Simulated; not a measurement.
All numbers below come from an electronic-structure code, DFT LDA, scalar-relativistic, plane waves, PAW.

Structure of AlGaN₂:

```
Al Ga N
1.0
     3.11940    0.00000    0.00000
    -1.55970    2.70148    0.00000
     0.00000    0.00000    5.05209
Al Ga N
1 1 2
Direct
  0.00000 0.00000 0.99952
  0.66667 0.33333 0.49720
  0.66667 0.33333 0.11284
  0.00000 0.00000 0.62684
```

Settings: cutoff 420 eV, Γ-centred mesh 12×12×6 on the computed 4-atom cell, Gaussian smearing of 0.02 eV; no spin polarisation.

Levels along Γ–M–K–Γ–A–L–H–A | L–M | H–K, in eV from a zero inside the gap, sorted by energy at each point. Points in fractions of the primitive reciprocal vectors: Γ (0.000 0.000 0.000), M (0.500 0.000 0.000), K (0.333 0.333 0.000), A (0.000 0.000 0.500), L (0.500 0.000 0.500), H (0.333 0.333 0.500).
```csv
point,"k (1/Å, with 2π)",band 10,band 11,band 12,band 13,band 14,band 15,band 16
Γ,0.000,-2.68,-1.66,-1.54,-1.54,1.54,4.10,8.22
-,0.166,-2.76,-1.98,-1.66,-1.59,1.91,4.38,8.00
-,0.332,-2.98,-2.84,-1.79,-1.73,2.65,5.01,7.37
-,0.498,-3.79,-3.28,-2.03,-1.91,3.38,5.32,6.74
-,0.664,-4.70,-3.59,-2.40,-2.11,3.90,4.96,5.99
-,0.831,-5.46,-3.85,-2.90,-2.28,3.97,4.60,5.49
-,0.997,-5.74,-4.02,-3.43,-2.40,3.73,4.39,5.36
M,1.163,-5.52,-4.08,-3.72,-2.44,3.62,4.31,5.34
-,1.259,-5.50,-4.19,-3.72,-2.53,3.73,4.35,5.40
-,1.355,-5.44,-4.48,-3.74,-2.78,3.89,4.55,5.58
-,1.451,-5.36,-4.85,-3.78,-3.14,3.86,5.03,5.89
-,1.547,-5.40,-5.04,-3.87,-3.53,3.70,5.65,6.26
-,1.643,-5.58,-4.91,-4.01,-3.87,3.51,6.22,6.59
-,1.738,-5.63,-4.71,-4.19,-4.10,3.37,6.62,6.81
K,1.834,-5.65,-4.55,-4.27,-4.25,3.32,6.75,6.88
-,2.026,-5.45,-5.07,-4.00,-3.79,3.54,6.48,6.64
-,2.218,-5.74,-4.80,-3.46,-3.17,4.17,5.75,6.39
-,2.410,-5.61,-4.03,-2.87,-2.60,4.75,5.19,6.30
-,2.602,-4.61,-3.33,-2.33,-2.13,3.86,6.03,6.16
-,2.793,-3.49,-2.78,-1.92,-1.80,2.91,5.29,7.11
-,2.985,-2.81,-2.08,-1.69,-1.61,2.01,4.47,7.93
Γ,3.177,-2.68,-1.66,-1.54,-1.54,1.54,4.10,8.22
-,3.266,-2.67,-1.79,-1.55,-1.55,1.66,4.11,8.19
-,3.355,-2.65,-2.15,-1.58,-1.58,1.95,4.15,8.09
-,3.444,-2.61,-2.61,-1.62,-1.62,2.33,4.20,7.94
-,3.533,-2.57,-2.57,-1.67,-1.67,2.73,4.25,7.78
-,3.621,-2.52,-2.52,-1.71,-1.71,3.10,4.29,7.62
-,3.710,-2.49,-2.49,-1.75,-1.75,3.39,4.28,7.52
A,3.799,-2.48,-2.48,-1.76,-1.76,3.50,4.27,7.49
-,3.965,-2.69,-2.53,-2.05,-1.85,3.74,4.46,7.36
-,4.131,-3.15,-2.70,-2.67,-2.09,4.17,4.82,6.61
-,4.297,-3.49,-3.26,-2.86,-2.41,4.30,4.70,6.41
-,4.463,-3.68,-3.34,-3.07,-2.74,3.96,4.24,6.59
-,4.630,-3.67,-3.26,-3.20,-3.00,3.45,3.88,6.52
-,4.796,-3.59,-3.40,-3.17,-3.06,3.10,3.63,6.36
L,4.962,-3.55,-3.46,-3.22,-3.01,2.98,3.54,6.28
-,5.058,-3.69,-3.61,-3.18,-2.95,3.07,3.63,6.33
-,5.154,-4.01,-3.97,-3.10,-2.87,3.31,3.90,6.46
-,5.250,-4.47,-4.39,-3.04,-2.81,3.65,4.26,6.57
-,5.346,-4.98,-4.81,-2.97,-2.76,4.04,4.67,6.45
-,5.441,-5.44,-5.21,-2.92,-2.72,4.43,5.08,6.10
-,5.537,-5.78,-5.50,-2.88,-2.70,4.82,5.45,5.70
H,5.633,-5.92,-5.61,-2.87,-2.69,5.12,5.34,5.76
-,5.825,-5.52,-5.27,-2.93,-2.73,4.61,5.17,6.08
-,6.017,-4.76,-4.62,-3.11,-2.88,4.34,4.81,6.72
-,6.209,-4.00,-3.86,-3.26,-3.06,4.39,4.69,6.97
-,6.401,-3.57,-3.32,-3.12,-2.85,4.52,4.85,6.54
-,6.593,-3.26,-2.87,-2.77,-2.27,4.31,4.94,6.47
-,6.784,-2.75,-2.55,-2.14,-1.89,3.81,4.51,7.28
A,6.976,-2.48,-2.48,-1.76,-1.76,3.50,4.27,7.49
L,6.976,-3.55,-3.46,-3.22,-3.01,2.98,3.54,6.28
-,7.065,-3.71,-3.55,-3.12,-2.96,2.90,3.67,6.25
-,7.154,-4.04,-3.69,-2.96,-2.94,2.84,3.88,6.25
-,7.243,-4.44,-3.82,-3.03,-2.79,2.90,4.01,6.28
-,7.332,-4.83,-3.93,-3.22,-2.65,3.10,4.05,6.21
-,7.420,-5.18,-4.01,-3.45,-2.53,3.36,4.09,5.91
-,7.509,-5.43,-4.06,-3.64,-2.46,3.56,4.20,5.54
M,7.598,-5.52,-4.08,-3.72,-2.44,3.62,4.31,5.34
H,7.598,-5.92,-5.61,-2.87,-2.69,5.12,5.34,5.76
-,7.687,-6.07,-5.44,-2.92,-2.78,5.15,5.21,5.83
-,7.776,-6.28,-5.17,-3.08,-3.02,4.77,5.48,6.02
-,7.864,-6.34,-4.90,-3.37,-3.33,4.34,5.86,6.31
-,7.953,-6.14,-4.64,-3.77,-3.62,3.94,6.25,6.64
-,8.042,-5.93,-4.43,-4.15,-3.92,3.61,6.59,6.71
-,8.131,-5.73,-4.44,-4.30,-4.17,3.40,6.74,6.81
K,8.220,-5.65,-4.55,-4.27,-4.25,3.32,6.75,6.88
```

Cost: 1 run of about 3 core-minutes, on AMD EPYC (Zen 3) (shared hosts).